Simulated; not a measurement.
Field gradients of K₂AlH₂OF₅ from run to run

Cell of run 1: a Materials Project structure (computed, not necessarily an observed phase), taken as it stands.

```cif
data_K2AlH2OF5
_symmetry_space_group_name_H-M 'Cmcm'
_symmetry_Int_Tables_number 63
_cell_length_a 9.4244
_cell_length_b 8.1060
_cell_length_c 7.6090
_cell_angle_alpha 90.000
_cell_angle_beta 90.000
_cell_angle_gamma 90.000
loop_
_atom_site_label
_atom_site_type_symbol
_atom_site_symmetry_multiplicity
_atom_site_Wyckoff_symbol
_atom_site_fract_x
_atom_site_fract_y
_atom_site_fract_z
K K 8 g 0.2895 0.7867 0.2500
Al Al 4 a 0.0000 0.0000 0.5000
H H 8 f 0.5000 0.1080 0.1481
O O 4 c 0.5000 0.0329 0.2500
F13 F 4 c 0.5000 0.4944 0.7500
F15 F 8 e 0.8090 0.0000 0.0000
F19 F 8 f 0.5000 0.2759 0.0023
```

One atom of each set is listed; the run and its k-mesh use a cell of 22 atoms with edges of 6.22, 6.22, 7.61 Å.

All runs are DFT with the program (plane waves and PAW, scalar-relativistic unless spin–orbit coupling is named, Γ-centred meshes, Fermi–Dirac smearing where given) in this cell.

Run 1: PBE, atoms as given; 420 eV, 4×4×3 k-points, smearing 0.02 eV.
Run 2: r2SCAN, atoms as given; 500 eV, 4×4×3 k-points, smearing 0.02 eV.
Run 3: LDA, atoms as given; 420 eV, 4×4×3 k-points, smearing 0.02 eV.

```json
{"run": "1", "O V_zz (η)": "-13.29 (0.87)", "F15 V_zz (η)": "6.08 (0.09)", "F19 V_zz (η)": "6.97 (0.16)"}
{"run": "2", "O V_zz (η)": "?", "F15 V_zz (η)": "?", "F19 V_zz (η)": "?"}
{"run": "3", "O V_zz (η)": "-12.35 (0.89)", "F15 V_zz (η)": "5.92 (0.09)", "F19 V_zz (η)": "6.84 (0.17)"}
```

V_zz in 10²¹ V/m²; 3 of the 7 sets of like atoms are followed.

Question: Estimate the row of run 2.

Answer: O: -13.64 (0.87); F15: 6.04 (0.11); F19: 6.79 (0.15). It lies nearest to run 1, from whose tensors on these sites it differs by 0.35 at most (largest principal value of the difference, on O).

In runs 2, 3 the atoms aren't at the calculated equilibrium (largest force 0.62, 0.45 eV/Å). The cell isn't the equilibrium one in run 3 (calculated pressure -5 GPa), and the entry's cell may itself be off.

Time and hardware: 3 timed runs behind this (inputs of 22 atoms) took 27 to 51 s of wall time each, on one thread of Intel Xeon Platinum 8375C (Ice Lake). Launch command: `dft run input.yaml --threads 1 --pin off --max-ram 2560MiB --backend cpu --events-out ev --progress --plain --runs-dir out`. The hosts were shared, so the times are rough. The program was a development build.
